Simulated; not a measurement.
# SrHg: pressure against volume, fitted

```yaml
crystal:
  lattice:
    - [3.95500, 0.00000, 0.00000]
    - [0.00000, 3.95500, 0.00000]
    - [0.00000, 0.00000, 3.95500]
  atoms:
    - { symbol: Sr, position: [0.50000, 0.50000, 0.50000] }
    - { symbol: Hg, position: [0.00000, 0.00000, 0.00000] }
```

Atoms are numbered in the order listed.

The cell is COD entry 1523313, as deposited and not checked against the literature; nothing was relaxed.

No spin–orbit coupling, which matters for the heavy atoms here.

Level of theory: DFT, PBEsol, all-electron LAPW, scalar-relativistic.

The runs use a Γ-centred 8×8×8 k mesh, Fermi–Dirac smearing of 0.08 eV, basis error target 1 meV/atom, no spin polarisation.

The cell is scaled evenly. Fractional coordinates are held (clamped ions).

```
V (Å³/atom)  P (GPa)
     29.076     1.16
     30.313    -0.32
     30.623    -0.63
     30.932    -0.93
     31.241    -1.21
     31.551    -1.47
     32.169    -1.95
     32.788    -2.37
```

(1) Fit a third-order Birch–Murnaghan curve to the pressures.

(2) Predict the pressure at the withheld volume, 29.695 Å³/atom.

Answers

(1) P = (3B0/2)(y^(7/2) − y^(5/2))[1 + (3/4)(B0′ − 4)(y − 1)] with y = (V0/V)^(2/3) fits within 0.01 GPa for V0 = 30.020 Å³/atom, B0 = 33.5 GPa and B0′ = 5.00.

(2) There y = 1.0073, so the fit gives 0.38 GPa; the run gave 0.38 GPa.

Run times: 9 timed runs behind this (inputs of 2 atoms) took 14 to 27 s of wall time each (median 15 s), on one thread of Arm Neoverse V2. Launch command: `dft run input.yaml --threads 1 --pin off --max-ram 3072MiB --backend cpu --events-out ev --progress --plain --runs-dir out`. The hosts were shared, so the times are rough. The program was a development build.
